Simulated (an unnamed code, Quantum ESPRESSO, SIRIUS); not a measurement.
# Equation of state of SnAs under PBEsol

The structure is cubic, space group Fm-3m (No. 225). Conventional cell: a = 5.681 Å, b = 5.681 Å, c = 5.681 Å, α = 90.00°, β = 90.00°, γ = 90.00°. Sn (site symmetry m-3m) has 6 As at 2.84 Å as nearest neighbours. As (site symmetry m-3m) has 6 Sn at 2.84 Å as nearest neighbours.

The cell was scaled at fixed shape and fractions and run with Quantum ESPRESSO, PseudoDojo 0.4.1 SR PBEsol standard, cutoff 1143 eV; PBEsol, k mesh 8 × 8 × 8 on the cell of 2 atoms, fermi-dirac occupations of 0.05 eV, no spin polarisation, no spin-orbit coupling. Energies are those that the program minimises, any entropy of the smearing included. For a metal such a mesh isn't converged to the digits shown.

```tsv
V (Å³/atom)	energy over the lowest row (meV/atom)
21.5433	37.59
22.0017	20.37
22.4600	?
22.9184	2.17
23.3768	0.00
23.8351	1.85
24.2935	7.34
```

Question: Fit the third-order Birch-Murnaghan form, give V0, B0 and B′, and predict the energy left open.

Answer: With y = (V0/V)^(2/3), E = E0 + (9 V0 B0/16) [(y - 1)³ B′ + (y - 1)² (6 - 4y)]. Least squares through the rows shown give V0 = 23.3845 Å³/atom, E0 = 0.00 meV, B0 = 71.34 GPa (1 eV/Å³ = 160.218 GPa) and B′ = 4.57, with a largest miss of 0.02 meV. At V = 22.4600 the form with these constants gives 8.77 meV; the run gave 8.78 meV an atom. Other set-ups at this level, from all their volumes (Å³/atom, GPa): unnamed code, all-electron LAPW, scalar-relativistic: V0 23.341, B0 71.26; SIRIUS, all-electron FP-LAPW, apw+lo standard: V0 23.341, B0 70.16. Measured volume: 23.43 Å³/atom (arxiv:1910.07426), so the fit lies -0.2 % from it. The runs are for a static lattice.

Wall time of the runs with 2 atoms in the input: PBEsol equation of state in the unnamed code, 65 s on one thread of Arm Neoverse V1. The hosts were shared, so the times are rough. The unnamed code was a development build. Quantum ESPRESSO was version 7.5.
